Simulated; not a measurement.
Relaxed sheet of VS₂, cell area A = 8.541 Å²:

```xyz
3
Lattice="3.1404 0.0000 0.0000 -1.5702 2.7196 0.0000 0.0000 0.0000 31.8670" Properties=species:S:1:pos:R:3 pbc="T T F"
S     1.5702    0.9065   14.4569
V     0.0000    0.0000   15.9335
S     0.0000    1.8131   17.4101
```

Method: DFT PBE+D3(BJ), scalar-relativistic, plane waves, PAW. Cutoff 420 eV; k points 15×15×1 on the computed 3-atom cell (Γ-centred); Gaussian smearing, width 0.10 eV; no spin polarisation. No periodic images along c.

Under strain along y with x held, atoms relaxed, stress positive in compression; ΔE is the free energy at this smearing, of which the stress is the derivative:

| strain (%) | σxx (N/m) | σyy (N/m) | ΔE (meV/cell) | thickness (Å) |
| --- | --- | --- | --- | --- |
| -2 | 0.269 | 2.016 | 10.59 | 2.978 |
| +2 | -0.258 | -1.847 | 9.98 | 2.930 |

Q: Which in-plane elastic constants follow from the stresses?

A: Central differences over Δε = 0.04 give C22 = 96.6 N/m from the stress along the strain and C12 = 13.2 N/m from the stress across it. The sheet is hexagonal, so C22 = C11: Poisson's ratio is C12/C11 = 0.14, Young's modulus (C11² − C12²)/C11 = 95 N/m and the shear modulus (C11 − C12)/2 = 41.7 N/m.

Q: Do the energies agree?

A: The second difference [ΔE(−ε) + ΔE(+ε)]/(A·ε²) = (10.59 + 9.98) meV/(8.541 Å² × 0.0004) × 16.02 N/m per eV/Å² = 96.5 N/m should equal C22 = 96.6 N/m; they differ by 0.1 %, so the two routes agree. The stress in compression and in tension differ in size because of the third-order constants.

Q: The unstrained thickness between the outer atoms is 2.953 Å. How does it respond?

A: d ln t/dε = (2.930 − 2.978)/(2.953 × 0.04) = -0.41: the sheet thins as it is stretched, as its bonds turn towards the plane.

Spin polarisation was left out, and a magnetic state may lie lower.

Wall times with 3 atoms in the input, where recorded: PBE+D3(BJ) relaxation (3 runs), 28 to 39 s each on 2 threads; PBE+D3(BJ) cell relaxation (2 runs), 23 to 42 s each on 1 to 2 threads. They ran on Arm Neoverse V2 (where recorded). Launch command of the longest: `dft run input.yaml --threads 1 --pin off --max-ram 2560MiB --backend cpu --events-out ev --progress --plain --runs-dir out`. The times give a sense of scale, and aren't a controlled comparison. Some hosts were shared, and the program was a development build.
